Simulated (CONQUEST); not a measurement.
ReB2:

```
CELL_PARAMETERS angstrom
2.90000 0.00000 0.00000
0.00000 5.02295 0.00000
0.00000 0.00000 7.47800
ATOMIC_POSITIONS crystal
Re 0.00000 0.33333 0.25000
Re 0.50000 0.83333 0.25000
Re 0.00000 0.66667 0.75000
Re 0.50000 0.16667 0.75000
B 0.00000 0.33333 0.54800
B 0.50000 0.83333 0.54800
B 0.00000 0.66667 0.04800
B 0.50000 0.16667 0.04800
B 0.00000 0.33333 0.95200
B 0.50000 0.83333 0.95200
B 0.00000 0.66667 0.45200
B 0.50000 0.16667 0.45200
```

| Property | Result |
| --- | --- |
| Program | CONQUEST 1.3 |
| Task | single point |
| Functional | PBE |
| Potentials or basis | PseudoDojo NC PBE, DZP, grid cutoff 120 Ha |
| k mesh | 9 × 6 × 4 |
| Occupations | fermi-dirac, width 0.05 eV |
| Spin | no spin polarisation |

On this cell: pressure 6.6 GPa; largest force 0.146 eV/Å; band gap on the k mesh none (metal or under the smearing width).

The same run follows on a disturbed copy (atoms moved at random, drawn with an rms of 0.05 Å):

```
Re B
1.0
     2.90000    0.00000    0.00000
     0.00000    5.02295    0.00000
     0.00000    0.00000    7.47800
Re B
4 8
Direct
  0.00559 0.33549 0.25708
  0.50559 0.83549 0.25708
  0.00809 0.66769 0.75201
  0.50809 0.16769 0.75201
  0.00495 0.32693 0.55645
  0.50495 0.82693 0.55645
  0.48882 0.16064 0.04649
  0.98882 0.66064 0.04649
  0.48981 0.83568 0.95045
  0.98981 0.33568 0.95045
  0.00345 0.65852 0.45575
  0.50345 0.15852 0.45575
```

**Question.** What changes?

**Answer.** The energy (extrapolated to zero smearing) moves by +18.7 meV/atom; pressure 7.4 GPa; largest force 1.322 eV/Å; band gap on the k mesh none (metal or under the smearing width).

Forces on the atoms (eV/Å):
```
Re  -0.368 -0.643 -1.094
Re  -0.368 -0.643 -1.094
Re  -0.577 -0.374  0.235
Re  -0.577 -0.374  0.235
B    0.085  0.253 -0.927
B    0.085  0.253 -0.927
B    0.321  0.589  0.587
B    0.321  0.589  0.587
B    0.410 -0.308  0.934
B    0.410 -0.308  0.934
B    0.114  0.483  0.278
B    0.114  0.483  0.278
```

Stress tensor (GPa, compression positive):
```
6.74 0.21 0.23
0.21 7.63 0.39
0.23 0.39 7.69
```

Caveats: the box holds several primitive cells, so bands are folded and the points are those of the box's own zone; the basis of atomic orbitals isn't converged, which shifts pressures, moduli and gaps.

Time and hardware: of two timed runs behind this (PBE single point), the shorter took 9.7 min of wall time and the longer 16 min, on one thread of Intel Xeon Platinum 8259CL (Skylake/Cascade Lake). Launch command: `OMP_NUM_THREADS=1 Conquest`. The hosts were shared with other jobs, which can slow a run.
